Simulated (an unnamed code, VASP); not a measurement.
## Two plane-wave programs on CuCl

The input INCAR:

```
SYSTEM = CuCl
PREC     = Accurate       ! precision mode
ENCUT    = 520            ! plane-wave cutoff, eV
EDIFF    = 1E-7           ! SCF threshold, eV
ISMEAR   = -1             ! smearing method
SIGMA    = 0.05           ! smearing width, eV
LREAL    = .FALSE.        ! projectors in reciprocal space
LASPH    = .TRUE.         ! aspherical terms in the spheres
NELM     = 60             ! most SCF steps
ALGO     = Normal         ! electronic algorithm
ISIF     = 2              ! what is computed and relaxed
LWAVE    = .FALSE.        ! write WAVECAR
LCHARG   = .FALSE.        ! write CHGCAR
GGA      = PE             ! functional
NBANDS   = 26             ! bands
```

File KPOINTS:

```
Automatic mesh
0
G
  8 8 4
  0 0 0
```

POSCAR

```
CuCl
1.0
    3.9866861357      0.0000000000      0.0000000000
   -1.9933430678      3.4525714704      0.0000000000
    0.0000000000      0.0000000000      6.5459143200
Cu Cl
2 2
Direct
    0.6666666667      0.3333333333      0.5000000000
    0.3333333333      0.6666666667      0.0000000000
    0.6666666667      0.3333333333      0.8850000000
    0.3333333333      0.6666666667      0.3850000000
```

The input input.yaml:

```yaml
crystal:
  lattice:
    - [3.9866861357, 0.0, 0.0]
    - [-1.9933430678, 3.4525714704, 0.0]
    - [0.0, 0.0, 6.54591432]
  atoms:
    - { symbol: Cu, position: [0.6666666667, 0.3333333333, 0.5] }
    - { symbol: Cu, position: [0.3333333333, 0.6666666667, 0.0] }
    - { symbol: Cl, position: [0.6666666667, 0.3333333333, 0.885] }
    - { symbol: Cl, position: [0.3333333333, 0.6666666667, 0.385] }
hamiltonian:
  xc: pbe
  pseudopotentials: { kind: paw }
kpoints:
  mp_grid: { grid: [8, 8, 4] }
scf:
  occupations: { method: fermi_dirac, width: 0.05 }
output:
  forces: true
  stress: true
  eigenvalues: true
```

Change from the starting cell: volume scaled by 1.06.

Alike in both runs: task single point; functional PBE; k mesh 8 × 8 × 4; occupations fermi-dirac, width 0.05 eV; no spin polarisation.

```csv
,VASP,unnamed code
version,VASP 6.6.1,unnamed code
potentials or method,"VASP PAW PBE potentials, release 64 (Cu, Cl)",unnamed-code PAW
plane-wave cutoff (eV),520,420
valence electrons in the cell,36,52
```

```tsv
	VASP	unnamed code	unnamed code less VASP
gap on the k mesh at the Fermi level (eV)	0.36	0.36	-0.001
least direct gap on the mesh (eV)	0.36	0.36	-0.001
pressure (GPa)	-4.1	-4.2	-0.03
```

The two sets of potentials don't hold the same shells in valence.

Time and hardware:

|  | VASP | unnamed code |
| --- | --- | --- |
| wall time | not given | 5.6 s |
| run on | 1 core | 2 threads |
| processor | Intel Xeon Platinum 8375C (Ice Lake) | Intel Xeon at 2.7 GHz |
| launch command | `mpirun -np 1 vasp_std > vasp.out` | `dft run input.yaml --threads 2 --pin off --max-ram 5120MiB --backend cpu --events-out ev --progress --plain --runs-dir out` |

Each time is that of a single run on a host shared with other jobs, which can slow it. A run may also have computed things that aren't shown. The unnamed code was a development build.
